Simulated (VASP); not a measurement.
The system is ZrRu.

```xyz
2
Lattice="3.2530 0.0000 0.0000 0.0000 3.2530 0.0000 0.0000 0.0000 3.2530" Properties=species:S:1:pos:R:3 pbc="T T T"
Zr    1.6265    1.6265    1.6265
Ru    0.0000    0.0000    0.0000
```

```yaml
Program: VASP 6.6.1
Task: relaxation of cell and atoms
Functional: PBE
Potentials_or_basis: VASP PAW PBE potentials, release 64 (Zr_sv, Ru_pv)
Cutoff: 520 eV
k_mesh: 13 × 13 × 13
Occupations: gaussian, width 0.1 eV
Spin: no spin polarisation
```

At the start: pressure 3.0 GPa; volume 17.21 Å³/atom.

**Question.** Where does the relaxation end?

**Answer.** Over 3 steps the energy falls by 2.5 meV/atom and the volume is 17.49 Å³/atom (+1.6 %); space group Pm-3m (No. 221, to 0.05 Å).

The path:
```csv
step,energy change (eV),largest force (eV/Å),pressure (GPa),volume (Å³)
1,0.0000,0.0000,2.99,34.42
2,0.0132,0.0000,-5.24,36.05
3,-0.0050,0.0000,0.00,34.97
```

Final structure:
```
Zr Ru
1.0
     3.27023    0.00000    0.00000
     0.00000    3.27023    0.00000
     0.00000    0.00000    3.27023
Zr Ru
1 1
Direct
  0.50000 0.50000 0.50000
  0.00000 0.00000 0.00000
```

The PBE cell relaxation behind this (2 atoms in its input) took 45 s (wall time) on one MPI rank of Intel Xeon Platinum 8488C (Sapphire Rapids). Launch command: `mpirun -np 1 vasp_std > vasp.out`. The host was shared with other jobs.
